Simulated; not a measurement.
FeAgO2:

```
CELL_PARAMETERS angstrom
1.51955 0.87731 6.19667
-1.51955 0.87731 6.19667
0.00000 -1.75463 6.19667
ATOMIC_POSITIONS crystal
Ag 0.00000 0.00000 0.00000
Fe 0.50000 0.50000 0.50000
O 0.88880 0.88880 0.88880
O 0.11120 0.11120 0.11120
```

- Program: an electronic-structure code
- Task: relaxation of cell and atoms
- Functional: RPBE
- Potentials or basis: built-in PAW
- Cutoff: 420 eV (not typed: the program's choice for these potentials)
- k mesh: 10 × 10 × 10
- Occupations: fermi-dirac, width 0.05 eV
- Spin: collinear spin, ferromagnetic start
- Starting moments: [0.0, 3.0, 0.0, 0.0] μB

At the start: volume 12.39 Å³/atom.

Question: Where does the relaxation end?

Answer: It ends after 7 steps and the volume is 13.27 Å³/atom (+7.1 %); space group R-3m (No. 166, to 0.05 Å); moment 4.96 μB per cell.

The path:
| step | energy change (eV) | largest force (eV/Å) | volume (Å³) |
| --- | --- | --- | --- |
| 1 | 0.0000 | 0.1006 | 49.57 |
| 2 | -0.0734 | 0.1173 | 51.74 |
| 3 | -0.0829 | 0.0070 | 52.80 |
| 4 | -0.0827 | 0.0006 | 52.90 |
| 5 | -0.0958 | 0.0019 | 52.90 |
| 6 | -0.0955 | 0.0019 | 53.06 |
| 7 | -0.0959 | 0.0019 | 53.06 |

Final structure:
```
CELL_PARAMETERS angstrom
1.55396 0.89718 6.34348
-1.55396 0.89718 6.34348
0.00000 -1.79436 6.34348
ATOMIC_POSITIONS crystal
Ag 0.00000 0.00000 0.00000
Fe 0.50000 0.50000 0.50000
O 0.88846 0.88846 0.88846
O 0.11154 0.11154 0.11154
```

Caveat: the plane-wave basis is chosen anew once the cell has moved, so the energies of steps on either side of that aren't comparable; the pressure holds a Pulay correction of +0.4 GPa for the finite cutoff; a cell with one magnetic atom can't hold antiferromagnetic order, which such compounds often take; the PAW data sets come from PBE, with cores solved anew for the run's functional, which leaves a small shift of forces and pressure.

The RPBE cell relaxation behind this (4 atoms in its input) took 74 s of wall time on 2 threads of Intel Xeon Platinum 8488C (Sapphire Rapids), with a peak memory of 0.63 GiB. Launch command: `dft run input.yaml --threads 2 --pin off --max-ram 5632MiB --backend cpu --events-out ev --progress --plain --runs-dir out`. The host was shared with other jobs. The program was a development build.
